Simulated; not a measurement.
## LaIrSi₃

**The experiment.** The Crystallography Open Database holds a cell as deposited of tetragonal LaIrSi3 (space group I4mm), temperature not stated (1984): a, c = 4.278, 9.830 Å, 17.99 Å³/atom.

Method: r²SCAN, scalar-relativistic; no spin polarisation; PAW, 500 eV, Γ-centred 10×10×10 mesh, 0.05 eV Gaussian smearing. The datasets are the program's generated set soft_2.

```cif
data_structure
_symmetry_space_group_name_H-M 'P 1'
_symmetry_Int_Tables_number 1
_cell_length_a 5.7906
_cell_length_b 5.7906
_cell_length_c 5.7906
_cell_angle_alpha 136.540
_cell_angle_beta 136.540
_cell_angle_gamma 63.147
_cell_volume 90.70
loop_
_atom_site_label
_atom_site_type_symbol
_atom_site_fract_x
_atom_site_fract_y
_atom_site_fract_z
_atom_site_occupancy
La1 La 0.99858 0.99858 0.00000 1
Si1 Si 0.76194 0.26194 0.50000 1
Si2 Si 0.26194 0.76194 0.50000 1
Si3 Si 0.41259 0.41259 0.00000 1
Ir1 Ir 0.65444 0.65444 0.00000 1
```

The chain of runs began from a cell as deposited in COD, expanded in volume.

The cell above was scaled in volume, and shape and atoms were relaxed at each volume within its symmetry. Energies are counted from the cell above.

Cell and atoms are those of this level's equilibrium.

| V (Å³/atom) | ΔE (meV/atom) | P from the stress (GPa) |
| --- | --- | --- |
| 17.415 | 12.47 | 5.74 |
| 17.777 | 3.00 | 2.71 |
| 18.140 | 0.00 | 0.01 |
| 18.503 | 2.78 | -2.43 |
| 18.866 | 10.79 | -4.62 |
| 19.410 | 31.50 | -7.49 |

Task: Do the energies and the pressures agree? Compare −ΔE/ΔV between neighbouring points (1 meV/Å³ = 0.1602 GPa) with the mean of their pressures.

Result: 
| interval (Å³/atom) | −ΔE/ΔV (GPa) | mean P (GPa) |
| --- | --- | --- |
| 17.41 to 17.78 | 4.2 | 4.2 |
| 17.78 to 18.14 | 1.3 | 1.4 |
| 18.14 to 18.50 | -1.2 | -1.2 |
| 18.50 to 18.87 | -3.5 | -3.5 |
| 18.87 to 19.41 | -6.1 | -6.1 |
They differ by 0.04 GPa at most.

Task: What do the two routes give for V0, B0 and B0′?

Result: A third-order Birch–Murnaghan fit of the energies: V0 = 18.14 Å³/atom, B0 = 128 GPa, B0′ = 4.2. A polynomial of P in ln V, with B = −dP/d ln V at P = 0: V0 = 18.14 Å³/atom, B0 = 129 GPa, B0′ = 4.4.

B0·V0 = 128.0 GPa × 18.14 Å³ = 14.49 eV/atom sets the scale: near the minimum ΔE ≈ ½ B0 V0 x², with x = V/V0 − 1, and a pressure of 1.3 GPa squeezes the volume by about 1 %. At the ends of the curve: x = −4.0 % predicts 11.6 meV/atom and the run gives 12.5; x = +7.0 % predicts 35.4 meV/atom and the run gives 31.5. The lopsidedness is anharmonic: atoms resist being pushed together more than being pulled apart.

**Comparison.** The computed cell (4.288, 9.867 Å, 18.14 Å³/atom) differs from the database's by +0.8 % in volume, about +0.3 % in length. The static lattice lacks zero-point motion and thermal expansion, roughly 0.5 to 1.3 % in volume at 300 K (room temperature assumed) by Grüneisen's rule, γ·3k_BT/(B0·V0) with γ of 1 to 2.5, so this level's own overestimate is larger than the figure, nearer 1.4 to 2.2 %.

These numbers lack spin–orbit coupling. The run is a metal.

The energy and stress routes give the same equilibrium volume and nearly the same bulk modulus, 128 and 129 GPa. This shows that the equation of state is internally consistent, but it is no test of the functional's accuracy. The stiffness probably comes mainly from the Ir–Si framework, where Ir 5d and Si 3p states form directional covalent bonds, while electropositive La donates charge and fills the larger cavities. Compression raises the Pauli repulsion between overlapping shells steeply, whereas expansion weakens the bonding more gradually, hence the positive B0′ and the softer response at large volume.

Both a and c come out slightly long, so the mismatch with experiment is close to a uniform dilation and the balance between in-plane and axial bonding is well described. The remaining overestimate suggests slight underbinding, though the functional and the generated datasets can't be separated as its source. Because the relaxations kept the symmetry, the smooth curve doesn't establish stability against symmetry-lowering distortions.

Wall times with 5 atoms in the input, where recorded: r2SCAN fixed-volume relaxation (5 runs), 69 to 84 s each; r2SCAN single point, 89 s. They ran on 4 threads of Arm Neoverse V1. Launch command: `dft run input.yaml --threads 4 --pin off --max-ram 8192MiB --backend cpu --events-out ev --progress --plain --runs-dir out`. The times give a sense of scale, and aren't a controlled comparison. The hosts were shared, so the times are rough. The program was a development build.
